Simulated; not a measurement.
The elements of this relaxed trial crystal are hidden behind letters.

```
lattice vectors (Å)
   2.0943   -5.7960    0.0000
   2.0943    5.7960    0.0000
   0.0000    0.0000    2.8211
fractional positions
X 0.8184 0.1816 0.0000
X 0.1816 0.8184 0.0000
X 0.5000 0.5000 0.0000
Z 0.0000 0.0000 0.5000
```

Computed with DFT PBE, scalar-relativistic, plane waves, PAW. Cutoff 420 eV, Γ-centred 12×12×16 mesh (4-atom cell), Gaussian smearing of 0.10 eV, no spin polarisation.

```
Space group                                 : Cmmm (No. 65)
Conventional cell                           : a = 4.189 Å, b = 11.592 Å, c = 2.821 Å
Volume per atom                             : 17.12 Å³
Density                                     : 3.50 g/cm³
Formation energy                            : +0.02 eV/atom
Gap on the 12×12×16 mesh of the 4-atom cell : 0 eV (a metal)
```

Energies are uncorrected and count from the elements' standard states at the same level.

Question: X is a p-block element of period 3 and Z is a d-block element of period 4. Which elements are they?

Answer: X = Al, Z = Cu, so the formula is Al3Cu. Density times volume gives a mean mass of 3.50 × 17.12/1.6605 = 36.1 u per atom, and this set has 36.1 u. Al on a site of symmetry m2m is surrounded by 2 Cu at 2.53 Å, 2 Al at 2.63 Å and 4 Al at 2.82–2.97 Å; Al on a site of symmetry mmm is surrounded by 4 Cu at 2.53 Å and 6 Al at 2.82–2.97 Å; Cu has 8 Al at 2.53 Å and 2 Cu at 2.82 Å. Other sets within the hints have nearly the same mass, so mass alone doesn't settle it; this one was computed.

Symmetry constrained the relaxation, so the result can be a saddle point. Another cell of Al3Cu relaxed alike, in P4/mmm (a Materials Project cell), lies 110 meV/atom lower, so this cell isn't the stable form at this level.

Wall time of the runs with 4 atoms in the input, where recorded: PBE single point, 2.3 s; PBE cell relaxation (4 runs), 49 s to 9.2 min each. They ran on one thread of Arm Neoverse V2. Launch command: `dft run input.yaml --threads 1 --pin off --max-ram 2560MiB --backend cpu --events-out ev --progress --plain --runs-dir out`. Each time covers all that its run computed. The hosts were shared with other jobs. The program was a development build.
